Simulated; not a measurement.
Set up this calculation, as the native input.

| Item | Value |
| --- | --- |
| Task | relaxation of cell and atoms |
| Functional | BLYP |
| Dispersion | D3(BJ) |
| Potentials or basis | built-in PAW |
| Cutoff | 420 eV (not typed: the program's choice for these potentials) |
| k mesh | 10 × 10 × 10 |
| Occupations | fermi-dirac, width 0.05 eV |
| Spin | no spin polarisation |

GaAs:

```
As Ga
1.0
    -2.47805    2.63170    1.48483
     2.47805   -2.63170    1.48483
     2.47805    2.63170   -1.48483
As Ga
1 1
Direct
  0.95242 0.95242 0.00000
  0.60206 0.10206 0.50000
```

Measurements of this composition are mostly on another form, of space group No. 216.

The input as run:

input.yaml

```yaml
crystal:
  lattice:
    - [-2.47805, 2.631704, 1.484833]
    - [2.47805, -2.631704, 1.484833]
    - [2.47805, 2.631704, -1.484833]
  atoms:
    - { symbol: As, position: [0.952416, 0.952416, 0.0] }
    - { symbol: Ga, position: [0.602063, 0.102063, 0.5] }
hamiltonian:
  xc: blyp
  pseudopotentials: { kind: paw }
  dispersion: d3bj
kpoints:
  mp_grid: { grid: [10, 10, 10] }
scf:
  occupations: { method: fermi_dirac, width: 0.05 }
output:
  forces: true
  stress: true
  eigenvalues: true
relax:
  f_tol: 0.01
  max_steps: 40
  cell: { stress_tol: 0.05 }
```

Potentials or basis: built-in PAW.

Command:

```bash
$ dft run input.yaml --threads 2 --pin off --max-ram 5632MiB --backend cpu --events-out ev --progress --plain --runs-dir out
```

Results of the run:

* Relaxed volume: 18.92 Å³/atom
* Relaxed cell: a = 3.898 Å, b = 3.898 Å, c = 3.898 Å, α = 97.93°, β = 97.83°, γ = 136.54°
* Space group after relaxing (to 0.05 Å): I-4m2 (No. 119)
* Energy gained by relaxing: 9.7 meV/atom
* Ionic steps: 7
* Pressure after relaxing: 0.0 GPa
* Band gap on the k mesh: none (metal or under the smearing width)

Caveat: the plane-wave basis is chosen anew once the cell has moved, so the energies of steps on either side of that aren't comparable; pairwise dispersion overbinds metals, which lowers pressure and volume; the PAW data sets come from PBE, with cores solved anew for the run's functional, which leaves a small shift of forces and pressure.

Wall time 74 s on 2 threads of Arm Neoverse V1, on a shared host, peak memory 0.45 GiB.
